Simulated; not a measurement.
Debugging a check of forces and pressure against finite differences of CsHgCl3 (distorted cell) (unnamed code's Python interface).

Notebook, run cell by cell (the value of a cell's last expression is shown):

In [1]:
```python
from dataclasses import dataclass

import dft as az
import numpy as np


@dataclass(frozen=True)
class Settings:
    occupations: str = "Fixed"
    ecut: int = 540
    kmesh: tuple[int, ...] = (4, 4, 4)
    tolerance: float = 1e-09
```

In [2]:
```python
settings = Settings()
```

In [3]:
```python
VECTORS = np.array([
    [5.44, 0.0, 0.0],
    [0.0, 5.44, 0.0],
    [0.0, 0.0, 5.44],
])
SITES = [
    ("Cs", (0.98176, 0.96868, 0.03459)),
    ("Hg", (0.52827, 0.47663, 0.49464)),
    ("Cl", (0.98747, 0.48046, 0.52467)),
    ("Cl", (0.50896, 0.01478, 0.49855)),
    ("Cl", (0.50555, 0.49599, 0.98985)),
]
```

In [4]:
```python
def on_lattice(cell):
    crystal = az.Crystal(lattice=az.Lattice.of(cell))
    for symbol, position in SITES:
        crystal = crystal.atom(symbol, position)
    return crystal
```

In [5]:
```python
def solve(crystal):
    return (
        crystal.calculation()
        .functional(az.Functional.PBESOL)
        .occupations(settings.occupations)
        .basis(settings.ecut, xc_grid=2)
        .kpoints(*settings.kmesh)
        .scf(tolerance=settings.tolerance)
        .forces()
        .stress()
        .run(threads=1)
    ).report


centre = solve(on_lattice(VECTORS))
start = on_lattice(VECTORS)
# move one atom both ways along a Cartesian axis
print(f"force on atom 2 along y: analytic {centre['forces_ev_ang'][2][1]:.4f} eV/A")
for h in (0.004, 0.016):
    shift = np.eye(3)[1] * h @ np.linalg.inv(VECTORS)
    plus, minus = (solve(start.move(2, to=np.array(SITES[2][1]) + sign * shift))["lagrangian_ev"] for sign in (1, -1))
    print(f"  step {h} A: numerical {-(plus - minus) / (2 * h):.4f} eV/A")
# P = -dF/dV; the difference feels the change of the plane-wave count with the cell
volume = abs(np.linalg.det(VECTORS))
larger, smaller = (solve(on_lattice(VECTORS * (1 + sign * 0.005) ** (1 / 3)))["lagrangian_ev"] for sign in (1, -1))
numerical = -(larger - smaller) / (0.01 * volume) * 160.21766
print(f"pressure: analytic {np.trace(centre['stress_gpa']) / 3:.3f}, numerical {numerical:.3f} GPa")
```
```text
DeckWarning: output.stress: scf.convergence.dr2_threshold = 1e-9 eV is looser than the 5e-10 eV advised for a printed stress (1e-10 eV for each atom of the cell: 5). What an SCF threshold leaves in a stress goes as its square root, and in the free energy as [...]
RunWarning: iter 1: σ=0 fill of 25 bands saw a band overlap (occupied 3.3788 eV > unoccupied 3.0941 eV) — on an unconverged iterate often a transient of an unconverged empty band; one that stands at the close is told there (band_overlap_at_count); if the run [...]
RunWarning: the bands overlap at the fill by count (25 filled at each k-point of a channel): the highest filled level, 3.282218 eV at k-index 9, stands 0.2363 eV over the lowest empty one, 3.045874 eV at k-index 0, so that a fill of the lowest levels lies [...]
force on atom 2 along y: analytic 0.1502 eV/A
  step 0.004 A: numerical 0.1502 eV/A
  step 0.016 A: numerical 0.1502 eV/A
pressure: analytic -1.498, numerical -1.498 GPa
```

The session ran to its end, but the result can't be trusted. Why?

The fault: fixed occupations, though the bands overlap at this level of theory. The change:

```diff
--- before
+++ after
@@
 class Settings:
-    occupations: str = "Fixed"
+    occupations: str = "fermi_dirac"
+    smearing_width: float = 0.05
     ecut: int = 540
@@
         .functional(az.Functional.PBESOL)
-        .occupations(settings.occupations)
+        .occupations(settings.occupations, width=settings.smearing_width)
         .basis(settings.ecut, xc_grid=2)
```

The cells in order, each with its output:

**Cell 1**
```python
from dataclasses import dataclass

import dft as az
import numpy as np


@dataclass(frozen=True)
class Settings:
    occupations: str = "fermi_dirac"
    smearing_width: float = 0.05
    ecut: int = 540
    kmesh: tuple[int, ...] = (4, 4, 4)
    tolerance: float = 1e-09
```

**Cell 2**
```python
settings = Settings()
```

**Cell 3**
```python
VECTORS = np.array([
    [5.44, 0.0, 0.0],
    [0.0, 5.44, 0.0],
    [0.0, 0.0, 5.44],
])
SITES = [
    ("Cs", (0.98176, 0.96868, 0.03459)),
    ("Hg", (0.52827, 0.47663, 0.49464)),
    ("Cl", (0.98747, 0.48046, 0.52467)),
    ("Cl", (0.50896, 0.01478, 0.49855)),
    ("Cl", (0.50555, 0.49599, 0.98985)),
]
```

**Cell 4**
```python
def on_lattice(cell):
    crystal = az.Crystal(lattice=az.Lattice.of(cell))
    for symbol, position in SITES:
        crystal = crystal.atom(symbol, position)
    return crystal
```

**Cell 5**
```python
def solve(crystal):
    return (
        crystal.calculation()
        .functional(az.Functional.PBESOL)
        .occupations(settings.occupations, width=settings.smearing_width)
        .basis(settings.ecut, xc_grid=2)
        .kpoints(*settings.kmesh)
        .scf(tolerance=settings.tolerance)
        .forces()
        .stress()
        .run(threads=1)
    ).report


centre = solve(on_lattice(VECTORS))
start = on_lattice(VECTORS)
# move one atom both ways along a Cartesian axis
print(f"force on atom 2 along y: analytic {centre['forces_ev_ang'][2][1]:.4f} eV/A")
for h in (0.004, 0.016):
    shift = np.eye(3)[1] * h @ np.linalg.inv(VECTORS)
    plus, minus = (solve(start.move(2, to=np.array(SITES[2][1]) + sign * shift))["lagrangian_ev"] for sign in (1, -1))
    print(f"  step {h} A: numerical {-(plus - minus) / (2 * h):.4f} eV/A")
# P = -dF/dV; the difference feels the change of the plane-wave count with the cell
volume = abs(np.linalg.det(VECTORS))
larger, smaller = (solve(on_lattice(VECTORS * (1 + sign * 0.005) ** (1 / 3)))["lagrangian_ev"] for sign in (1, -1))
numerical = -(larger - smaller) / (0.01 * volume) * 160.21766
print(f"pressure: analytic {np.trace(centre['stress_gpa']) / 3:.3f}, numerical {numerical:.3f} GPa")
```
Output:
```text
DeckWarning: output.stress: scf.convergence.dr2_threshold = 1e-9 eV is looser than the 5e-10 eV advised for a printed stress (1e-10 eV for each atom of the cell: 5). What an SCF threshold leaves in a stress goes as its square root, and in the free energy as [...]
force on atom 2 along y: analytic 0.1544 eV/A
  step 0.004 A: numerical 0.1544 eV/A
  step 0.016 A: numerical 0.1544 eV/A
pressure: analytic -1.525, numerical -1.525 GPa
```

What to keep in mind:
- The mesh is modest for a metal, so energies can be off by several to tens of meV an atom and pressures by half a GPa or more; differences at equal mesh fare better.
- Pressure is positive in compression.
- Spin-orbit coupling, which matters for elements this heavy, is left out.
- The cell is a database structure, distorted on purpose.
- Warnings are shown shortened and without file and line.
- The central difference errs as the square of the step, so the shorter step is the fairer test; what remains comes from the finite grid and the SCF threshold.
- Run time: 2.8 min on 1 thread of Arm Neoverse V1, on a shared host, peak memory 0.59 GiB.
